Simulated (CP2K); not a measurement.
Runs of CP2K 2026.2 on TiRh. It takes space group P4/mmm (No. 123, tetragonal). The conventional cell has a = 2.988 Å, b = 2.988 Å, c = 3.350 Å, α = 90.00°, β = 90.00°, γ = 90.00°. Rh (site symmetry 4/mmm) has 8 Ti at 2.70 Å and 4 Rh at 2.99 Å as nearest neighbours. Ti (site symmetry 4/mmm) has 8 Rh at 2.70 Å and 4 Ti at 2.99 Å as nearest neighbours. 

```csv
task,level,cell,smearing,NGRIDS,CUTOFF of the grids,points a segment of the path (NPOINTS),bands added on the path,cutoff of the non-local correlation (Ry),gap on the mesh (eV),pressure (GPa)
electron localisation function,PBE,volume scaled by 0.92,methfessel-paxton 0.2 eV,4,450 Ry,-,-,-,none,20.9
band structure,r2SCAN,as given,fermi-dirac 0.05 eV,5,675 Ry,8,4,-,none,-2.6
single point,OLYP,as given,fermi-dirac 0.05 eV,5,675 Ry,-,-,-,none,(c)
single point,vdW-DF2,as given,fermi-dirac 0.05 eV,5,675 Ry,-,-,300,none,(b)
band structure,PBEsol,as given,fermi-dirac 0.05 eV,5,675 Ry,8,4,-,none,-5.8
single point,PBE,as given,fermi-dirac 0.05 eV,5,675 Ry,-,-,-,none,(a)
single point,revPBE,as given,fermi-dirac 0.05 eV,5,675 Ry,-,-,-,none,4.0
band structure,LDA,as given,fermi-dirac 0.05 eV,5,675 Ry,8,4,-,none,-10.6
```

Alike in all rows: potentials or basis POTENTIAL_UZH Rh GTH-PBE-q17, Ti GTH-PBE-q12; TZVP-MOLOPT-PBE-GTH basis; no spin polarisation; k mesh 9 × 9 × 8.

Q: Estimate the missing entries.

A: (a) 1.3; (b) 13.2; (c) -0.4.

Caveats: the basis of atomic orbitals isn't converged, which shifts pressures, moduli and gaps; the potentials were made for another functional, which shifts forces and pressure (some runs); so large a pressure means that the cell lies far from this level's equilibrium, or that cutoff or potentials fall short (some runs).

A k mesh can miss the band edges, and the runs leave out spin-orbit coupling on Rh.

A gap of «none» marks a metal or a gap under the smearing width.

Timing: 8 timed runs behind this (inputs of 2 atoms) took 1.7 to 3.7 min of wall time each (median 1.7 min), on one thread of Arm Neoverse V2. For example: PBE single point, 1.7 min; OLYP single point, 1.7 min; vdW-DF2 single point, 1.7 min; LDA band structure, 1.7 min; revPBE single point, 1.8 min; r2SCAN band structure, 3.7 min. Launch command of the longest: `OMP_NUM_THREADS=1 cp2k.psmp -i tirh_bands.inp -o tirh_bands.out`. The times give a sense of scale, and aren't a controlled comparison. The hosts were shared with other jobs, which can slow a run.
